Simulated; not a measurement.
# Ga on a Cd site in CdTe

Level of theory: PBE, collinear spin where a state has unpaired electrons to hold, scalar-relativistic; plane waves to 420 eV (PAW set soft_2), k-mesh 2×2×2 shifted by half a step.

The relaxed host crystal (Kohn–Sham gap 0.58 eV over the whole zone):

```cif
data_structure
_symmetry_space_group_name_H-M 'P 1'
_symmetry_Int_Tables_number 1
_cell_length_a 4.6811
_cell_length_b 4.6811
_cell_length_c 4.6811
_cell_angle_alpha 60.000
_cell_angle_beta 60.000
_cell_angle_gamma 60.000
_cell_volume 72.53
loop_
_atom_site_label
_atom_site_type_symbol
_atom_site_fract_x
_atom_site_fract_y
_atom_site_fract_z
_atom_site_occupancy
Cd1 Cd 0.00000 0.00000 0.00000 1
Te1 Te 0.25000 0.25000 0.25000 1
```

Supercell of 32 atoms, rows of the matrix [[-1,-1,3],[-1,-1,-1],[3,-1,-1]] times the cell vectors; Ga on a Cd site at (0.000, 0.000, 0.000) in fractions of the cell above. Atoms are relaxed at the host's cell; charged cells sit in a uniform background.

Distances from the Ga atom (Å), by shell of the perfect crystal:

| shell | perfect crystal | charge +1 | charge 0 |
| --- | --- | --- | --- |
| 4 Te | 2.87 | 2.71 | 2.84 |

```csv
charge,moment of the cell (μB),moment on Ga (μB),gap of the cell on the mesh (eV),carriers
+1,0.00,0.00,1.63,none in the bands
0,0.50,0.09,0.00,in a band of the host or near its edge
```

On this mesh the host's own supercell has a gap of 2.17 eV.

At charge 0 a carrier lies in a band of the host or at its edge (levels aligned by the semicore states), so it isn't shown to be bound to the defect (semilocal functionals spread carriers too far and can miss a bound one), and no level is taken from that state.

Problem. Where are the charge-transition levels, and which charge is stable?

Solution. No transition between neighbouring charges can be given. Lowest charge for a Fermi level at the valence band top: +1, at mid gap: +1, at the conduction band bottom: +1 (among the charges +1, 0). With the Fermi level at the valence band top the state +1 costs -0.11 eV, and 0.18 eV with the Fermi level at mid gap, which lies 0.29 eV above the valence band top; atoms are taken from and to the elements' standard states, where compounds of them would form first, so a negative cost isn't reached.

No formation energy is given for the neutral state, since the neutral cell holds a carrier in a band.

Relaxed cell at charge +1:

```
CdTe Ga_Cd charge 1
1.0
     6.6200    6.6200   -6.6200
    -6.6200   -6.6200   -6.6200
    -6.6200    6.6200    6.6200
Ga Cd Te
1 15 16
Direct
  0.2500 0.7500 0.0000
  0.5022 0.5040 0.0000
  0.7500 0.2500 0.0000
  0.7500 0.7500 0.5000
  0.0040 0.7500 0.2522
  0.2500 0.5040 0.2522
  0.4960 0.2482 0.2460
  0.7482 0.9960 0.2460
  0.0040 0.0022 0.0000
  0.5022 0.7500 0.7540
  0.7518 0.4978 0.7478
  0.9978 0.4978 0.5018
  0.2500 0.2500 0.5000
  0.4960 0.9960 0.4982
  0.9978 0.2518 0.7478
  0.2500 0.0022 0.7540
  0.2500 0.5135 0.0000
  0.4999 0.2526 0.0000
  0.7526 0.9999 0.0000
  0.7474 0.4974 0.4974
  0.0001 0.5001 0.2526
  0.2500 0.2526 0.2499
  0.4865 0.9865 0.2365
  0.7526 0.7500 0.2499
  0.0135 0.7500 0.0000
  0.5026 0.5001 0.7501
  0.7474 0.2474 0.7474
  0.9974 0.2474 0.4974
  0.2500 0.9999 0.5026
  0.4999 0.7500 0.5026
  0.0001 0.0026 0.7501
  0.2500 0.7500 0.7635
```

Caveats: semilocal functionals make gaps too small, which shifts levels too; small supercell, so energies and levels can be off by tenths of an eV; the atoms kept the symmetry of the start, so a distorted state could lie lower; the program doubts the potential alignment, as is usual in cells this small.

Gallium brings one valence electron more than the cadmium it replaces, so the +1 state is the closed-shell one, with Ga(III) bonded to tellurium. Its smaller size and higher charge draw the four neighbours in from 2.87 to 2.71 Å. The added electron almost undoes this contraction, giving 2.84 Å, which is more than expected for a dilute, weakly bound donor electron. This suggests that the occupied state has Ga 4s–Te 5p antibonding character.

The sampling probably favours such a state: the shifted mesh misses the zone centre, where the light, s-like conduction band minimum of CdTe lies, and so the electron has to enter higher states. The neutral geometry is therefore a doubtful picture of an isolated shallow donor, and the 1.63 eV gap of the charged cell is no evidence of a deep level. The results fit donor behaviour, but without a negative charge state they can't test whether gallium compensates itself by capturing a second electron, as in a DX centre.

Timing: 6 of the runs behind this needed 1.8 s to 2.2 min of wall time each (median 19 s), on 8 threads of Arm Neoverse V1. Of these: PBE cell relaxation (2 atoms), 2.1 s; PBE phonon run, 12 s; PBE single point (32 atoms), 27 s; PBE relaxation (2 runs, 32 atoms), 1.8 to 2.2 min each. Launch command: `dft run input.yaml --threads 8 --pin off --max-ram 16384MiB --backend cpu --events-out ev --progress --plain --runs-dir out`. The times give a sense of scale, and aren't a controlled comparison. The machines were shared, and the program was a development build.
